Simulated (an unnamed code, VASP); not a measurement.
# Cross-check of Sr2MnClO3 between VASP and the unnamed code, part 2 of 2

One calculation is typed for both programs; each brings its own data sets. How far apart do they land? The cell is taken from a series of runs on this material, whose earlier steps may have relaxed, scaled, displaced or heated it; both programs get it as it stands.

VASP 6.6.1 and the unnamed code.

So far: Set-up; the unnamed code: relaxation of cell and atoms, PBEsol, DFT+U.

### 3. VASP: relaxation of cell and atoms, PBEsol, DFT+U

Level of this step: PBEsol, DFT+U (Mn d 3.9 eV), spin-polarised from a ferromagnetic start; plane waves and PAW (Sr_sv, Mn_pv, Cl, O) (VASP).

The same cell, functional, mesh and smearing now go to VASP, with its own data sets.

Lines of VASP's logs that name or quote its potential files are left out.

The input, INCAR:

```
SYSTEM = Sr2MnClO3
PREC = Accurate
ENCUT = 600
EDIFF = 1E-07
NELM = 200
ISMEAR = -1
SIGMA = 0.05
LREAL = .FALSE.
ALGO = Normal
GGA = PS
NBANDS = 83
ISPIN = 2
MAGMOM = 0 0 0 0 3.37 3.37 0.01 0.01 -0.03 -0.03 -0.03 -0.03 0.05 0.05
LDAU = .TRUE.
LDAUTYPE = 2
LDAUL = -1 2 -1 -1
LDAUU = 0 3.9 0 0
LDAUJ = 0 0 0 0
LDAUPRINT = 1
LASPH = .TRUE.
LMAXMIX = 4
LORBIT = 11
LWAVE = .FALSE.
LCHARG = .FALSE.
ISIF = 3
IBRION = 2
NSW = 80
EDIFFG = -0.005
GGA_COMPAT = .FALSE.
NELMIN = 4
KPAR = 4
```

The input, POSCAR:

```
Sr2MnClO3
1.0
    3.8417000000      0.0000000000      0.0000000000
    0.0000000000      3.8417000000      0.0000000000
    0.0000000000      0.0000000000     14.7372000000
Sr Mn Cl O
4 2 2 6
Direct
    0.5000000000      0.0000000000      0.3437199739
    0.0000000000      0.5000000000      0.6562800261
    0.5000000000      0.0000000000      0.0908300084
    0.0000000000      0.5000000000      0.9091699916
    0.0000000000      0.5000000000      0.2102999891
    0.5000000000      0.0000000000      0.7897000109
    0.0000000000      0.5000000000      0.4263999946
    0.5000000000      0.0000000000      0.5736000054
    0.0000000000      0.0000000000      0.2311000054
    0.5000000000      0.5000000000      0.2311000054
    0.5000000000      0.5000000000      0.7688999946
    0.0000000000      0.0000000000      0.7688999946
    0.0000000000      0.5000000000      0.0733999674
    0.5000000000      0.0000000000      0.9266000326
```

The input, KPOINTS:

```
Automatic mesh
0
Gamma
7 7 2
0 0 0
```

PAW data sets: Sr_sv, Mn_pv, Cl and O (PBE family, release 64).

The run is started by

```bash
> mpirun -np 4 vasp_std
```

Numbers of over 12 decimals in the logs are rounded to 6 here.

The program printed:

```text
[banner, memory and clock lines left out]
running    4 mpi-ranks, on    1 nodes
 distrk:  each k-point on    1 cores,    4 groups
 distr:  one band on    1 cores,    1 groups

 POSCAR found type information on POSCAR SrMnClO
 POSCAR found :  4 types and      14 ions
|                                                                             |
|               ----> ADVICE to this user running VASP <----                  |
|                                                                             |
|     You enforced a specific xc type in the INCAR file but a different       |
|     [... a line on the potential file left out ...]
|     I HOPE YOU KNOW WHAT YOU ARE DOING!                                     |
|                                                                             |

 LDA part: xc-table for (Slater+PW92), standard interpolation
 POSCAR, INCAR and KPOINTS ok, starting setup
 FFT: planning ... GRIDC
 FFT: planning ... GRID_SOFT
 FFT: planning ... GRID
 WAVECAR not read
 entering main loop
       N       E                     dE             d eps       ncg     rms          rms(c)
DAV:   1     0.119144251739E+04    0.11914E+04   -0.63809E+04  6864   0.158E+03
DAV:   2     0.208395200165E+02   -0.11706E+04   -0.10965E+04  7093   0.413E+02
DAV:   3    -0.100732660029E+03   -0.12157E+03   -0.11948E+03  8538   0.136E+02
DAV:   4    -0.105842917404E+03   -0.51103E+01   -0.50635E+01  9856   0.243E+01
DAV:   5    -0.106123214641E+03   -0.28030E+00   -0.27997E+00 10192   0.442E+00    0.495E+01
DAV:   6    -0.928060405261E+02    0.13317E+02   -0.94593E+01  8694   0.489E+01    0.450E+01
DAV:   7    -0.921301448817E+02    0.67590E+00   -0.21389E+01  8648   0.284E+01    0.291E+01
DAV:   8    -0.922438352652E+02   -0.11369E+00   -0.35086E+00  8320   0.644E+00    0.130E+01
DAV:   9    -0.920369286008E+02    0.20691E+00   -0.88375E-01  9408   0.864E+00    0.330E+00
DAV:  10    -0.920725626122E+02   -0.35634E-01   -0.26359E-01  8317   0.283E+00    0.111E+00
DAV:  11    -0.920711544056E+02    0.14082E-02   -0.28429E-02 10168   0.874E-01    0.619E-01
DAV:  12    -0.920729440250E+02   -0.17896E-02   -0.70332E-03  8168   0.359E-01    0.386E-01
DAV:  13    -0.920736985200E+02   -0.75449E-03   -0.12161E-03  8520   0.158E-01    0.129E-01
DAV:  14    -0.920738611121E+02   -0.16259E-03   -0.39352E-04 10304   0.911E-02    0.726E-02
DAV:  15    -0.920739342086E+02   -0.73097E-04   -0.11927E-04  8584   0.455E-02    0.360E-02
DAV:  16    -0.920739654943E+02   -0.31286E-04   -0.40726E-05  8960   0.236E-02    0.198E-02
DAV:  17    -0.920739757379E+02   -0.10244E-04   -0.94251E-06  8624   0.113E-02    0.116E-02
DAV:  18    -0.920739793723E+02   -0.36344E-05   -0.27461E-06  8224   0.597E-03    0.632E-03
DAV:  19    -0.920739806466E+02   -0.12743E-05   -0.98397E-07  7808   0.437E-03    0.383E-03
DAV:  20    -0.920739809411E+02   -0.29452E-06   -0.30528E-07  6776   0.176E-03    0.189E-03
DAV:  21    -0.920739810513E+02   -0.11014E-06   -0.11851E-07  5360   0.143E-03    0.112E-03
DAV:  22    -0.920739810913E+02   -0.40076E-07   -0.34843E-08  4104   0.781E-04
   1 F= -.92073981E+02 E0= -.92067844E+02  d E =-.920740E+02  mag=     7.9999
[... from here on, the cycles between the ionic steps are left out ...]
   2 F= -.92088548E+02 E0= -.92081910E+02  d E =-.145666E-01  mag=     8.0000
  13 F= -.92103186E+02 E0= -.92096105E+02  d E =-.333850E-03  mag=     8.0000
  14 F= -.92103408E+02 E0= -.92096324E+02  d E =-.221664E-03  mag=     8.0000
  15 F= -.92103416E+02 E0= -.92096331E+02  d E =-.229517E-03  mag=     8.0000
  16 F= -.92103571E+02 E0= -.92096486E+02  d E =-.154814E-03  mag=     8.0000
  17 F= -.92103642E+02 E0= -.92096556E+02  d E =-.226067E-03  mag=     8.0000
  18 F= -.92103689E+02 E0= -.92096609E+02  d E =-.475135E-04  mag=     8.0000
  19 F= -.92103717E+02 E0= -.92096645E+02  d E =-.754892E-04  mag=     8.0000
  20 F= -.92103720E+02 E0= -.92096646E+02  d E =-.776354E-04  mag=     8.0000
 curvature:  -1.55 expect dE=-0.186E-04 dE for cont linesearch -0.283E-08
 trial: gam= 0.19357 g(F)=  0.110E-04 g(S)=  0.976E-06 ort =-0.399E-06 (trialstep = 0.124E+01)
 search vector abs. value=  0.151E-04
 bond charge predicted
       N       E                     dE             d eps       ncg     rms          rms(c)
DAV:   1    -0.921036899830E+02    0.29574E-04   -0.26134E-03  8214   0.464E-01    0.430E-02
DAV:   2    -0.921037278556E+02   -0.37873E-04   -0.47072E-04  7181   0.817E-02    0.272E-02
DAV:   3    -0.921037283235E+02   -0.46781E-06   -0.15247E-05  8647   0.169E-02    0.152E-02
DAV:   4    -0.921037274345E+02    0.88899E-06   -0.16761E-06  9519   0.657E-03    0.999E-03
DAV:   5    -0.921037273268E+02    0.10769E-06   -0.91284E-07 10131   0.493E-03    0.459E-03
DAV:   6    -0.921037275566E+02   -0.22987E-06   -0.18818E-07  5855   0.193E-03    0.295E-03
DAV:   7    -0.921037277853E+02   -0.22867E-06   -0.50608E-08  3773   0.100E-03    0.109E-03
DAV:   8    -0.921037278838E+02   -0.98451E-07   -0.25161E-08  3545   0.758E-04
  21 F= -.92103728E+02 E0= -.92096658E+02  d E =-.836452E-05  mag=     8.0000
 trial-energy change:   -0.000008  1 .order   -0.000009   -0.000015   -0.000003
 step:   1.6564(harm=  1.5344)  dis= 0.00077  next Energy=   -92.103728 (dE=-0.883E-05)
 reached required accuracy - stopping structural energy minimisation
```

Hardware: 4 MPI ranks of AMD EPYC 7R43 (Zen 3), shared host.

OUTCAR, selected parts (step 3):

```text
ion  position               nearest neighbor table
   1  0.500  0.000  0.344-   9 2.54  10 2.54  10 2.54   9 2.54   7 2.98   7 2.98   7 2.98   7 2.98
                             5 3.35   5 3.35   5 3.35   5 3.35   8 3.39   3 3.73
   2  0.000  0.500  0.656-  11 2.54  12 2.54  12 2.54  11 2.54   8 2.98   8 2.98   8 2.98   8 2.98
                             6 3.35   6 3.35   6 3.35   6 3.35   7 3.39   4 3.73
   3  0.500  0.000  0.091-  14 2.42  13 2.73  13 2.73  13 2.73  13 2.73   9 2.82   9 2.82  10 2.82
                            10 2.82   5 3.24   5 3.24   5 3.24   5 3.24   1 3.73   4 3.81   4 3.81
   4  0.000  0.500  0.909-  13 2.42  14 2.73  14 2.73  14 2.73  14 2.73  11 2.82  11 2.82  12 2.82
                            12 2.82   6 3.24   6 3.24   6 3.24   6 3.24   2 3.73   3 3.81   3 3.81
   5  0.000  0.500  0.210-   9 1.95  10 1.95   9 1.95  10 1.95  13 2.02   3 3.24   3 3.24   3 3.24
                             3 3.24   1 3.35   1 3.35   1 3.35   1 3.35
   6  0.500  0.000  0.790-  11 1.95  12 1.95  11 1.95  12 1.95  14 2.02   4 3.24   4 3.24   4 3.24
                             4 3.24   2 3.35   2 3.35   2 3.35   2 3.35
   7  0.000  0.500  0.426-   1 2.98   1 2.98   1 2.98   1 2.98   2 3.39
   8  0.500  0.000  0.574-   2 2.98   2 2.98   2 2.98   2 2.98   1 3.39
   9  0.000  0.000  0.231-   5 1.95   5 1.95   1 2.54   1 2.54   3 2.82   3 2.82
  10  0.500  0.500  0.231-   5 1.95   5 1.95   1 2.54   1 2.54   3 2.82   3 2.82
  11  0.500  0.500  0.769-   6 1.95   6 1.95   2 2.54   2 2.54   4 2.82   4 2.82
  12  0.000  0.000  0.769-   6 1.95   6 1.95   2 2.54   2 2.54   4 2.82   4 2.82
  13  0.000  0.500  0.073-   5 2.02   4 2.42   3 2.73   3 2.73   3 2.73   3 2.73
  14  0.500  0.000  0.927-   6 2.02   3 2.42   4 2.73   4 2.73   4 2.73   4 2.73

  LATTYP: Found a simple tetragonal cell.
 ALAT       =     3.8417000000
 C/A-ratio  =     3.8361142203

 Subroutine GETGRP returns: Found 16 space group operations
 (whereof  8 operations were pure point group operations)

The static configuration has the point symmetry D_2d.
 The point group associated with its full space group is D_4h.

 Found     20 irreducible k-points:

   k-points           NKPTS =     20   k-points in BZ     NKDIM =     20   number of bands    NBANDS=     83

   dimension x,y,z NGX =    32 NGY =   32 NGZ =  120
   dimension x,y,z NGXF=    64 NGYF=   64 NGZF=  240

   ENCUT  =  600.0 eV  44.10 Ry    6.64 a.u.   7.67  7.67 29.43*2*pi/ulx,y,z

   NELECT =     116.0000    total number of electrons

 k-points in reciprocal lattice and weights: Automatic mesh
   0.00000000  0.00000000  0.00000000       0.010
   0.14285714  0.00000000  0.00000000       0.041
   0.28571429  0.00000000  0.00000000       0.041
   0.42857143  0.00000000  0.00000000       0.041
   0.14285714  0.14285714  0.00000000       0.041
   0.28571429  0.14285714  0.00000000       0.082
   0.42857143  0.14285714  0.00000000       0.082
   0.28571429  0.28571429  0.00000000       0.041
   0.42857143  0.28571429  0.00000000       0.082
[...]
0.42857143  0.28571429  0.50000000       0.082
   0.42857143  0.42857143  0.50000000       0.041

atom =   5  type =  2  l = 2

 onsite density matrix

spin component  1

  0.9613 -0.0000 -0.0000  0.0000  0.0000
 -0.0000  0.9467 -0.0000 -0.0000 -0.0000
 -0.0000 -0.0000  0.9287  0.0000  0.0000
  0.0000 -0.0000  0.0000  0.9467 -0.0000
  0.0000 -0.0000  0.0000 -0.0000  0.5570

spin component  2

  0.0704  0.0000  0.0000 -0.0000 -0.0000
  0.0000  0.0680  0.0000  0.0000  0.0000
  0.0000  0.0000  0.1552 -0.0000 -0.0000
 -0.0000  0.0000 -0.0000  0.0680  0.0000
 -0.0000  0.0000 -0.0000  0.0000  0.2156

 occupancies and eigenvectors

  o =  0.0680  v =  0.0000  0.0000  0.0000  0.0000  0.0000  0.0000 -0.0062 -0.0000  1.0000  0.0000      0.0000  0.0000  0.0000  0.0000  0.0000  0.0000  0.0000  0.0000  0.0000  0.0000
  o =  0.0680  v =  0.0000  0.0000  0.0000  0.0000  0.0000  0.0000  1.0000 -0.0000  0.0062  0.0000      0.0000  0.0000  0.0000  0.0000  0.0000  0.0000  0.0000  0.0000  0.0000  0.0000
  o =  0.0704  v =  0.0000  0.0000  0.0000  0.0000  0.0000  1.0000  0.0000  0.0000  0.0000  0.0000      0.0000  0.0000  0.0000  0.0000  0.0000  0.0000  0.0000  0.0000  0.0000  0.0000
  o =  0.1552  v =  0.0000  0.0000  0.0000  0.0000  0.0000  0.0000  0.0000  1.0000  0.0000  0.0000      0.0000  0.0000  0.0000  0.0000  0.0000  0.0000  0.0000  0.0000  0.0000  0.0000
[...]
o =  0.9613  v =  1.0000  0.0000  0.0000  0.0000  0.0000  0.0000  0.0000  0.0000  0.0000  0.0000      0.0000  0.0000  0.0000  0.0000  0.0000  0.0000  0.0000  0.0000  0.0000  0.0000

 average (electrostatic) potential at core
       1 -35.6753       2 -35.6753       3 -35.1879       4 -35.1879       5 -70.9573
       6 -70.9573       7 -92.0534       8 -92.0534       9 -70.7841      10 -70.7841
      11 -70.7841      12 -70.7841      13 -69.7318      14 -69.7318

 E-fermi :   3.7726

 spin component 1
 k-point     1 :       0.0000    0.0000    0.0000
  band No.  band energies     occupation
    ...
     60       2.9826      1.00000
     61       2.9951      1.00000
     62       3.0014      1.00000
     63       3.0927      1.00000
     64       3.6376      0.93694
     65       6.9171      0.00000
     66       7.2719      0.00000
     67       7.6914      0.00000
     68       7.7634      0.00000
     69       7.9459      0.00000
    ...

 k-point     2 :       0.1429    0.0000    0.0000
  band No.  band energies     occupation
    ...
     59       2.6888      1.00000
     60       2.8915      1.00000
     61       3.1319      1.00000
     62       3.3927      0.99950
     63       3.6516      0.91825
     64       3.8922      0.08381
     65       7.3406      0.00000
     66       7.8214      0.00000
     67       7.9944      0.00000
     68       8.0084      0.00000
    ...

 k-point     3 :       0.2857    0.0000    0.0000
  band No.  band energies     occupation
    ...
     58       2.1537      1.00000
     59       2.5998      1.00000
     60       2.6994      1.00000
     61       3.2175      0.99998
     62       3.4468      0.99852
     63       4.1757      0.00032
     64       4.3414      0.00001
     65       8.2366      0.00000
     66       8.4018      0.00000
     67       8.4267      0.00000
    ...

 k-point     4 :       0.4286    0.0000    0.0000
  band No.  band energies     occupation
    ...
     58       2.2683      1.00000
     59       2.5096      1.00000
     60       2.5235      1.00000
     61       3.3069      0.99991
     62       3.3980      0.99944
     63       4.3788      0.00001
     64       4.4486      0.00000
     65       8.3134      0.00000
     66       8.4408      0.00000
     67       8.9178      0.00000
    ...

 k-point     5 :       0.1429    0.1429    0.0000
  band No.  band energies     occupation
    ...
     57       2.3330      1.00000
     58       2.3411      1.00000
     59       2.4130      1.00000
     60       2.7428      1.00000
     61       3.3151      0.99989
     62       3.7977      0.37693
     63       4.1126      0.00111
     64       4.1328      0.00074
     65       7.7506      0.00000
     66       8.1975      0.00000
    ...

 k-point     6 :       0.2857    0.1429    0.0000
  band No.  band energies     occupation
    ...
     58       2.0808      1.00000
     59       2.3056      1.00000
     60       2.5975      1.00000
     61       3.4041      0.99937
     62       3.7389      0.66213
     63       4.7156      0.00000
     64       4.7362      0.00000
     65       8.4639      0.00000
     66       8.7290      0.00000
     67       8.7620      0.00000
    ...

  Total       -0.0028250     -0.0028250      0.0127565      0.0000000      0.0000000      0.0000000
  in kB       -0.0208957     -0.0208957      0.0943554      0.0000000      0.0000000      0.0000000
  external PRESSURE =       0.0175213 kB  Pullay stress =       0.0000000 kB

  energy-cutoff  :      600.00
  volume of cell :      216.61
      direct lattice vectors                 reciprocal lattice vectors
     3.871583129  0.000000000 -0.000000000     0.258292271  0.000000000 -0.000000000
    -0.000000000  3.871583129  0.000000000    -0.000000000  0.258292271 -0.000000000
     0.000000000  0.000000000 14.451022341     0.000000000 -0.000000000  0.069199256

 POSITION                                       TOTAL-FORCE (eV/Angst)
 -----------------------------------------------------------------------------------
      1.93579      0.00000      4.98311        -0.000000      0.000000      0.003482
     -0.00000      1.93579      9.46792         0.000000     -0.000000     -0.003482
      1.93579      0.00000      1.33666         0.000000     -0.000000     -0.000493
      3.87158      1.93579     13.11437        -0.000000      0.000000      0.000493
     -0.00000      1.93579      3.07449        -0.000000      0.000000      0.002102
      1.93579      0.00000     11.37653         0.000000     -0.000000     -0.002102
     -0.00000      1.93579      6.14680         0.000000      0.000000      0.000806
      1.93579      0.00000      8.30423         0.000000     -0.000000     -0.000806
      0.00000      0.00000      3.36002         0.000000     -0.000000     -0.000406
      1.93579      1.93579      3.36002        -0.000000     -0.000000     -0.000406
      1.93579      1.93579     11.09100        -0.000000      0.000000      0.000406
      0.00000      0.00000     11.09100         0.000000      0.000000      0.000406
     -0.00000      1.93579      1.07880         0.000000     -0.000000      0.000056
      1.93579      0.00000     13.37223         0.000000     -0.000000     -0.000056
 -----------------------------------------------------------------------------------
    total drift:                                0.000000      0.000000      0.000000

  FREE ENERGIE OF THE ION-ELECTRON SYSTEM (eV)
  ---------------------------------------------------
  free  energy   TOTEN  =       -92.1037278838 eV

  energy  without entropy=      -92.0895880258  energy(sigma->0) =      -92.09665795

 reached required accuracy - stopping structural energy minimisation

 total charge
# of ion       s       p       d       tot
------------------------------------------
    1        2.007   5.770   0.251   8.028
    2        2.007   5.770   0.251   8.028
    3        2.004   5.762   0.226   7.992
    4        2.004   5.762   0.226   7.992
    5        0.303   6.346   4.890  11.539
    6        0.303   6.346   4.890  11.539
    7        1.584   3.554   0.000   5.139
    8        1.584   3.554   0.000   5.139
    9        1.548   3.462   0.000   5.010
   10        1.548   3.462   0.000   5.010
   11        1.548   3.462   0.000   5.010
   12        1.548   3.462   0.000   5.010
   13        1.547   3.403   0.000   4.950
   14        1.547   3.403   0.000   4.950
--------------------------------------------------
tot         21.083  63.521  10.732  95.336

 magnetization (x)
# of ion       s       p       d       tot
------------------------------------------
    1        0.001   0.001   0.004   0.005
    2        0.001   0.001   0.004   0.005
    3        0.001   0.000   0.004   0.005
    4        0.001   0.000   0.004   0.005
    5        0.021   0.035   3.758   3.814
    6        0.021   0.035   3.758   3.814
    7        0.001   0.008   0.000   0.009
    8        0.001   0.008   0.000   0.009
    9        0.001  -0.030   0.000  -0.029
   10        0.001  -0.030   0.000  -0.029
   11        0.001  -0.030   0.000  -0.029
   12        0.001  -0.030   0.000  -0.029
   13        0.005   0.053   0.000   0.058
   14        0.005   0.053   0.000   0.058
--------------------------------------------------
tot          0.061   0.075   7.533   7.669

[... 6 further parts left out ...]
```

The k-mesh is coarse for a metal. The run keeps the 16 symmetry operations of its start, so it cannot find a distortion of lower symmetry.

### 4. Differences

Known differences besides the potentials themselves: VASP starts from the moments at which the unnamed code ended; U acts on the PAW sphere in VASP and on atomic orbitals in the unnamed code, so only states and trends compare; the data sets hold 120 valence electrons in the unnamed code (on its PAW soft_1 files) and 116 in VASP; the cutoff is 420 eV in the unnamed code and 600 eV in VASP; the unnamed code makes its cores anew for this functional, VASP keeps those of its PBE data sets; site moments are counted in spheres of each program's own size. Total energies have different zeros and are not compared.

Both answers:

| quantity | unnamed code | VASP | difference |
| --- | --- | --- | --- |
| volume (Å³) | 216.34 | 216.61 | -0.13 % |
| edge a after relaxation, in the typed setting (Å) | 3.867 | 3.872 | -0.11 % |
| edge c after relaxation, in the typed setting (Å) | 14.466 | 14.451 | +0.10 % |
| total moment (μB) | 8.00 | 8.00 | 0.00 |
| moment on Mn6 (μB) | 3.37 | 3.81 | -0.45 |
| moment on Mn5 (μB) | 3.37 | 3.81 | -0.45 |
| moment on O13 (μB) | 0.06 | 0.06 | 0.00 |
| moment on O14 (μB) | 0.06 | 0.06 | 0.00 |

### 5. Results

```json
{
  "difference in volume (relaxation of cell and atoms, PBEsol, DFT+U)": "-0.13 %"
}
```

In words: The difference in volume is -0.13 % (relaxation of cell and atoms, PBEsol, DFT+U). The data sets hold unlike numbers of valence electrons (120 in the unnamed code and 116 in VASP), so part of the differences may come from the potentials. How closely two codes agree says nothing of how well the functional describes the real material.

[Lines on the potential files, build, host, timing and source positions are cut from VASP's logs without a mark.]

[Logs are printed without paths, hosts, clocks, repeated set-up lines and the standing remarks that a program may print on its own settings, such as how far it seeks lower states.]

[Hosts, paths, dates, database ids (printed as entryN), source tags and the programs' standing remarks are cut or masked in the printed files.]

[VASP runs that did not converge can be left out without a line of their own.]
